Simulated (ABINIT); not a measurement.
# CaF2 (Fluorite) (Fm-3m) in ABINIT: a series of runs, part 2 of 2

ABINIT 10.8.3 (patched build). The steps go on from the part before.

### Step 3. Single point, PBE

Contents of run.abi:

```
# Pseudopotentials
pp_dirpath "./"
pseudos "Ca.GGA_PBE-dft.xml, F.GGA_PBE-dft.xml"

# Structure
acell 3*1.0
rprim
     0.0000000000     5.1608420464     5.1608420464
     5.1608420464     0.0000000000     5.1608420464
     5.1608420464     5.1608420464     0.0000000000
ntypat 2
znucl 20 9
natom 3
typat 1 2 2
xcart
     0.0000000000     0.0000000000     0.0000000000
     4.0965000000     4.0965000000     4.0965000000
     1.3655000000     1.3655000000     1.3655000000 Angstrom

# Plane-wave basis
ecut 16.0
pawecutdg 32.0
pawxcdev 0

# k points
kptopt 1
ngkpt 6 6 6
nshiftk 1
shiftk 0.0 0.0 0.0

# Exchange and correlation
ixc 11

# Bands and occupations
nband 16
occopt 3
tsmear 0.00183747

# SCF cycle
nstep 100
tolvrs 1.0e-9

# Output
iomode 3
prtwf 0
prtden 0
prteig 0
prtebands 0
enunit 2
```

Potentials or basis: unnamed-code PAW PBE default generated set, frozen core.

Command:

```console
abinit run.abi > log 2>&1
```

Run time: 37 s. Hardware: 1 thread of Intel Xeon Platinum 8175M at 2.50GHz (Skylake/Cascade Lake), shared host; peak memory 0.21 GiB.

It converged, with:

- Free energy: -2342.7005 eV
- Pressure: 2.0 GPa
- Band gap on the k mesh: 7.30 eV, indirect (least direct gap 7.56 eV)
- Valence electrons inside the program's atomic spheres: Ca 8.52; F 6.74

Levels at points of the mesh, in eV from the valence-band top:
| k point | band 8 | band 9 | band 10 | band 11 | band 12 | band 13 | band 14 | band 15 | band 16 |
| --- | --- | --- | --- | --- | --- | --- | --- | --- | --- |
| (0.00, 0.00, 0.00) | -2.10 | -2.10 | -0.26 | -0.26 | -0.26 | 7.30 | 9.17 | 9.17 | 11.22 |
| (0.50, 0.00, 0.00) | -1.51 | -1.28 | -1.24 | -0.84 | -0.84 | 9.39 | 9.39 | 9.75 | 10.74 |
| (0.50, 0.50, 0.00) | -1.65 | -1.65 | -0.36 | -0.36 | 0.00 | 8.13 | 9.52 | 10.08 | 10.86 |

A k mesh can miss the band edges. A hybrid or GW would open this gap; PBE tends to underestimate it.

### Step 4. Single point, LDA

Contents of run.abi:

```
# Pseudopotentials
pp_dirpath "./"
pseudos "Ca.upf, F.upf"

# Structure
acell 3*1.0 Angstrom
rprim
     0.0000000000     2.7310000000     2.7310000000
     2.7310000000     0.0000000000     2.7310000000
     2.7310000000     2.7310000000     0.0000000000
ntypat 2
znucl 20 9
natom 3
typat 1 2 2
xred
     0.0000000000     0.0000000000     0.0000000000
     0.7500000000     0.7500000000     0.7500000000
     0.2500000000     0.2500000000     0.2500000000

# Plane-wave basis
ecut 35.0

# k points
kptopt 1
ngkpt 6 6 6
nshiftk 1
shiftk 0.0 0.0 0.0

# Exchange and correlation
ixc 7

# Bands and occupations
nband 16
occopt 3
tsmear 0.05 eV

# SCF cycle
nstep 100
tolvrs 1.0e-10

# Output
iomode 3
prtwf 0
prteig 0
prtebands 0
prtden 1
prtvha 1
prtvclmb 1
prtpot 1
prtelf 1
```

Potentials or basis: PseudoDojo NC SR LDA v0.4.1 standard.

Command:

```console
abinit run.abi > log 2>&1
```

run.abo:

```text
.Version 10.8.3 of ABINIT
 Symmetries : space group Fm -3 m (#225); Bravais cF (face-center cubic)
================================================================================
 Values of the parameters that define the memory need of the present run
     intxc =       0    ionmov =       0      iscf =       7    lmnmax =       6
     lnmax =       6     mgfft =      40  mpssoang =       3    mqgrid =    3001
     natom =       3  nloc_mem =       1    nspden =       1   nspinor =       1
    nsppol =       1      nsym =      48    n1xccc =    2501    ntypat =       2
    occopt =       3   xclevel =       1
       mpw =        2746          nfft =       64000          nkpt =          16
================================================================================
================================================================================

--------------------------------------------------------------------------------
------------- Echo of variables that govern the present computation ------------
--------------------------------------------------------------------------------
 -outvars: echo values of preprocessed input variables --------
            acell      1.8897261259E+00  1.8897261259E+00  1.8897261259E+00 Bohr
              amu      4.00780000E+01  1.89984032E+01
             ecut      3.50000000E+01 Hartree
              ixc           7
         kptrlatt        6    0    0      0    6    0      0    0    6
          kptrlen      4.37911969E+01
            natom           3
            nband          16
            ngfft          40      40      40
[... 197 lines left out ...]
psp_core            :  1.95605460246763E+00
local_psp           : -7.73865914504147E+01
non_local_psp       : -2.27026766596811E+00
internal            : -8.80990281475543E+01
'-kT*entropy'       :  1.87990621797807E-15
total_energy        : -8.80990281475543E+01
total_energy_eV     : -2.39729668281865E+03
band_energy         : -8.96903182571415E+00
...

 Cartesian components of stress tensor (hartree/bohr^3)
  sigma(1 1)=  2.94242039E-04  sigma(3 2)=  0.00000000E+00
  sigma(2 2)=  2.94242039E-04  sigma(3 1)=  0.00000000E+00
  sigma(3 3)=  2.94242039E-04  sigma(2 1)=  0.00000000E+00

-Cartesian components of stress tensor (GPa)         [Pressure= -8.6569E+00 GPa]
- sigma(1 1)=  8.65689968E+00  sigma(3 2)=  0.00000000E+00
- sigma(2 2)=  8.65689968E+00  sigma(3 1)=  0.00000000E+00
- sigma(3 3)=  8.65689968E+00  sigma(2 1)=  0.00000000E+00

== END DATASET(S) ==============================================================
================================================================================

 -outvars: echo values of variables after computation  --------
            acell      1.8897261259E+00  1.8897261259E+00  1.8897261259E+00 Bohr
           etotal     -8.8099028148E+01
            fcart      5.0951692095E-32 -5.0951692095E-32  5.0951692095E-32
                      -1.0190338419E-31  1.0190338419E-31 -1.0190338419E-31
                       5.0951692095E-32 -5.0951692095E-32  5.0951692095E-32
            rprim      0.0000000000E+00  2.7310000000E+00  2.7310000000E+00
                       2.7310000000E+00  0.0000000000E+00  2.7310000000E+00
                       2.7310000000E+00  2.7310000000E+00  0.0000000000E+00
           strten      2.9424203932E-04  2.9424203932E-04  2.9424203932E-04
                       0.0000000000E+00  0.0000000000E+00  0.0000000000E+00
           xangst      0.0000000000E+00  0.0000000000E+00  0.0000000000E+00
                       4.0965000000E+00  4.0965000000E+00  4.0965000000E+00
                       1.3655000000E+00  1.3655000000E+00  1.3655000000E+00
             xred      0.0000000000E+00  0.0000000000E+00  0.0000000000E+00
                       7.5000000000E-01  7.5000000000E-01  7.5000000000E-01
                       2.5000000000E-01  2.5000000000E-01  2.5000000000E-01
 Calculation completed.
```

It took 23 s on 1 thread of Arm Neoverse V1, shared host; peak memory 0.07 GiB.

Results:

```yaml
Free_energy: -2397.2967 eV
Band_gap_on_the_k_mesh: 6.95 eV, indirect (least direct gap 7.21 eV)
Valence_electrons_inside_the_program's_atomic_spheres: Ca 7.56; F 7.04
```

Levels at points of the mesh, in eV from the valence-band top:
```csv
k point,band 8,band 9,band 10,band 11,band 12,band 13,band 14,band 15,band 16
"(0.00, 0.00, 0.00)",-2.15,-2.15,-0.26,-0.26,-0.26,6.95,9.07,9.07,11.21
"(0.50, 0.00, 0.00)",-1.55,-1.32,-1.27,-0.85,-0.85,9.29,9.29,9.68,10.34
"(0.50, 0.50, 0.00)",-1.67,-1.67,-0.37,-0.37,0.00,7.90,9.46,10.04,10.85
```

Caveat: the cutoff is too short for stress, so the log's stress isn't used.
